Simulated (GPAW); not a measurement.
InTe, 2 atoms in the cell. Symmetry: Fm-3m, No. 225, cubic system. Conventional cell: a = 6.160 Å, b = 6.160 Å, c = 6.160 Å, α = 90.00°, β = 90.00°, γ = 90.00°. Te (site symmetry m-3m) has 6 In at 3.08 Å as nearest neighbours. In (site symmetry m-3m) has 6 Te at 3.08 Å as nearest neighbours. 

- Program: GPAW 26.7.0
- Task: relaxation of cell and atoms
- Functional: BLYP
- Dispersion: D3(BJ)
- Potentials or basis: PAW data sets generated in the run's folder for this functional
- Cutoff: 600 eV
- Basis: pw
- k mesh: 8 × 8 × 8
- Occupations: fermi-dirac, width 0.05 eV
- Spin: no spin polarisation
- Eigensolver: davidson
- Maxiter: 150
- Optimizer: BFGS
- Fmax: 0.01 eV/Å
- Max steps: 60
- Convergence: density=1e-05 forces=0.0001

Potentials or basis: PAW data sets generated in the run's folder for this functional, pw.

Command:

```bash
$ gpaw-setup -f BLYP In Te
$ OMP_NUM_THREADS=1 python run.py
```

Hardware: 1 thread of Arm Neoverse V1, with other jobs on the host.

Task: How long does it take, and how much memory?

Result: Wall time 47 s on 1 thread of Arm Neoverse V1, with other jobs on the host, peak memory 0.21 GiB. Counts: scf iterations 29, plane waves 1964, bands 18, k points 29, ion steps 3.
